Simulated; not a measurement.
Density of states of MnO2 (P4_2/mnm, a = 4.450 Å, b = 4.450 Å, c = 2.877 Å, α = 90.00°, β = 90.00°, γ = 90.00°), in states per eV and primitive cell, averaged over bins of 0.5 eV. All numbers below come from DFT PBE, scalar-relativistic, plane waves, PAW.

Settings: cutoff 420 eV, Γ-centred mesh 8×8×12 on the computed 6-atom cell, Gaussian smearing of 0.10 eV; collinear spin from starting moments 2.63 2.63 0 0 0 0 μB.

The cell is relaxed at this level. The states (both spins) are summed by tetrahedra on a 12×12×18 mesh at the self-consistent density. Energies are bin centres; the table starts no lower than −8 eV and ends at 6 eV, or lower where the solved bands end.

It is a metal at this level.

| E − E_F (eV) | total | O 2p up | Mn 3d down | Mn 3d up | O 2p down | O 2s up | O 2s down |
| --- | --- | --- | --- | --- | --- | --- | --- |
| -7.70 | 0.28 | 0.17 | 0.00 | 0.09 | 0.00 | 0.00 | 0.00 |
| -7.20 | 1.24 | 0.66 | 0.02 | 0.40 | 0.10 | 0.01 | 0.00 |
| -6.70 | 3.29 | 1.54 | 0.19 | 0.79 | 0.62 | 0.01 | 0.01 |
| -6.20 | 5.59 | 1.97 | 0.42 | 1.32 | 1.69 | 0.01 | 0.02 |
| -5.70 | 4.70 | 0.99 | 0.70 | 0.81 | 2.09 | 0.01 | 0.01 |
| -5.20 | 4.37 | 1.11 | 0.87 | 0.59 | 1.68 | 0.03 | 0.01 |
| -4.70 | 3.89 | 1.39 | 0.39 | 0.75 | 1.22 | 0.04 | 0.02 |
| -4.20 | 5.00 | 1.75 | 0.38 | 1.01 | 1.69 | 0.03 | 0.03 |
| -3.70 | 5.56 | 1.66 | 0.34 | 1.35 | 2.08 | 0.02 | 0.03 |
| -3.20 | 4.13 | 1.15 | 0.25 | 1.07 | 1.58 | 0.01 | 0.02 |
| -2.70 | 4.41 | 0.91 | 0.37 | 1.52 | 1.54 | 0.01 | 0.01 |
| -2.20 | 4.13 | 0.55 | 0.37 | 1.62 | 1.53 | 0.02 | 0.01 |
| -1.70 | 5.14 | 1.81 | 0.24 | 1.42 | 1.57 | 0.03 | 0.01 |
| -1.20 | 3.77 | 1.69 | 0.08 | 0.95 | 1.00 | 0.01 | 0.00 |
| -0.70 | 2.62 | 1.39 | 0.02 | 0.87 | 0.30 | 0.01 | 0.00 |
| -0.20 | 1.89 | 1.08 | 0.00 | 0.78 | 0.01 | 0.00 | 0.00 |
| 0.30 | 1.40 | 0.11 | 0.74 | 0.41 | 0.04 | 0.07 | 0.00 |
| 0.80 | 4.94 | 0.31 | 3.42 | 0.63 | 0.40 | 0.10 | 0.03 |
| 1.30 | 4.88 | 0.48 | 3.07 | 0.70 | 0.48 | 0.09 | 0.02 |
| 1.80 | 3.74 | 0.47 | 1.90 | 0.56 | 0.65 | 0.06 | 0.05 |
| 2.30 | 4.49 | 0.96 | 1.81 | 0.89 | 0.64 | 0.04 | 0.10 |
| 2.80 | 3.27 | 0.96 | 0.96 | 0.81 | 0.38 | 0.02 | 0.10 |
| 3.30 | 1.92 | 0.11 | 1.05 | 0.09 | 0.58 | 0.00 | 0.08 |
| 3.80 | 2.10 | 0.00 | 1.19 | 0.00 | 0.86 | 0.00 | 0.04 |
| 4.30 | 1.16 | 0.00 | 0.64 | 0.00 | 0.50 | 0.00 | 0.01 |
| 4.80 | 0.08 | 0.00 | 0.04 | 0.00 | 0.03 | 0.00 | 0.00 |
| 5.30 | 0.00 | 0.00 | 0.00 | 0.00 | 0.00 | 0.00 | 0.00 |

The columns after the total are the main Löwdin projections on the occupied valence shells of the potentials; 3 others are left out. The rest of the total lies in those, in shells that are empty in the free atom, which aren't projected, and between the atoms.

The run saw a state lower than the one given here. Moments started parallel, and an antiferromagnetic order may lie lower.

Only this magnetic start was tried.

Run times: 3 timed runs behind this (inputs of 2 to 29 atoms) took 39 to 96 s of wall time each, on 1 to 10 threads of Arm Neoverse V2 or Intel Xeon Platinum 8259CL (Skylake/Cascade Lake), where recorded. Launch command of the longest: `dft run input.yaml --threads 10 --pin off --max-ram 40960MiB --backend cpu --events-out ev --progress --plain --runs-dir out`. Some hosts were shared, so the times are rough. The program was a development build.
